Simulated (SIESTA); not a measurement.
**Y: equation of state with LDA**

Y:

```
CELL_PARAMETERS angstrom
3.64254 0.00000 0.00000
-1.82127 3.15454 0.00000
0.00000 0.00000 11.84413
ATOMIC_POSITIONS crystal
Y 0.66667 0.33333 0.75000
Y 0.00000 0.00000 0.50000
Y 0.33333 0.66667 0.25000
Y 0.00000 0.00000 0.00000
```

```
Program             : SIESTA 5.4.2
Task                : equation of state
Functional          : LDA
Potentials or basis : PseudoDojo 0.4 standard (LDA files)
Basis               : DZP (energy shift 0.003 Ry; two zetas on semicore shells)
Grid cutoff         : 800 Ry
Energy shift        : 0.003 Ry
k mesh              : 8 × 8 × 3
Occupations         : fermi-dirac, width 0.05 eV
Spin                : no spin polarisation
```

```json
{
  "Equilibrium volume": "29.61 Å³/atom (rough: see the caveat)",
  "Bulk modulus at fixed shape and positions": "45 GPa (rough)"
}
```

Energy against volume, from the lowest point:
| volume (Å³/atom) | energy (meV/atom) |
| --- | --- |
| 31.982 | 0.00 |
| 32.663 | 14.66 |
| 33.343 | 32.24 |
| 34.024 | 52.48 |
| 34.704 | 75.14 |
| 35.385 | 100.01 |
| 36.065 | 126.90 |

All runs of the series together: 15 min on 1 thread of Arm Neoverse V2 (shared host).

Caveat: the minimum lies near or beyond the end of the volumes run; the cell was scaled at fixed shape and fractional positions, which overstates the stiffness of a crystal with free parameters, most of all of layers and chains; the basis of atomic orbitals isn't converged, which shifts pressures, moduli and gaps.
